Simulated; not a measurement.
ZrSeS: the effect of functional

The system is ZrSeS.

```xyz
3
Lattice="3.6735 0.0000 0.0000 -1.8367 3.1813 0.0000 0.0000 0.0000 6.1075" Properties=species:S:1:pos:R:3 pbc="T T T"
Zr    0.0000    0.0000    0.0764
Se    1.8367    1.0604    4.6013
S     0.0000    2.1209    1.4298
```

The cell comes from a database or a generator and needn't be the stable form of this composition.

The cell isn't the ideal one: volume scaled by 0.94.

Alike in all runs:

```yaml
Program: an electronic-structure code
Task: single point
Potentials_or_basis: built-in PAW
k_mesh: 8 × 8 × 5
Occupations: fermi-dirac, width 0.05 eV
Spin: no spin polarisation
```

**Question.** One run gave: gap on the mesh 0.53 eV; pressure 0.8 GPa; largest force 0.47 eV/Å. Which functional did it use?
A. r2SCAN
B. LDA
C. PBEsol

**Answer.** B.

| functional | cutoff | gap on the mesh (eV) | pressure (GPa) | largest force (eV/Å) |
| --- | --- | --- | --- | --- |
| LDA | 420 eV (not typed: the program's choice for these potentials) | 0.53 | 0.8 | 0.47 |
| PBEsol | 420 eV (not typed: the program's choice for these potentials) | 0.56 | 2.9 | 0.65 |
| r2SCAN | 500 eV (not typed: the program's choice for these potentials) | 0.94 | 6.0 | 0.75 |

Caveats: odd divisions of the mesh miss points on the zone boundary, where band edges often lie, so the gap on the mesh can be too wide; the PAW data sets come from PBE, with cores solved anew for the run's functional, which leaves a small shift of forces and pressure; this functional lacks dispersion, which binds the layers, so the pressure and a relaxed spacing across them are unreliable (some runs).

A k mesh can miss the band edges.

Runs at the PBE level aren't shown here.

Wall times with 3 atoms in the input: LDA single point, 3.2 s; PBEsol single point, 3.4 s; r2SCAN single point, 7.3 s. They ran on one thread of Intel Xeon at 2.3 GHz. Launch command: `dft run input.yaml --threads 1 --pin off --max-ram 3584MiB --backend cpu --events-out ev --progress --plain --runs-dir out`. Each time covers all that its run computed. The hosts were shared, so the times are rough. The program was a development build.
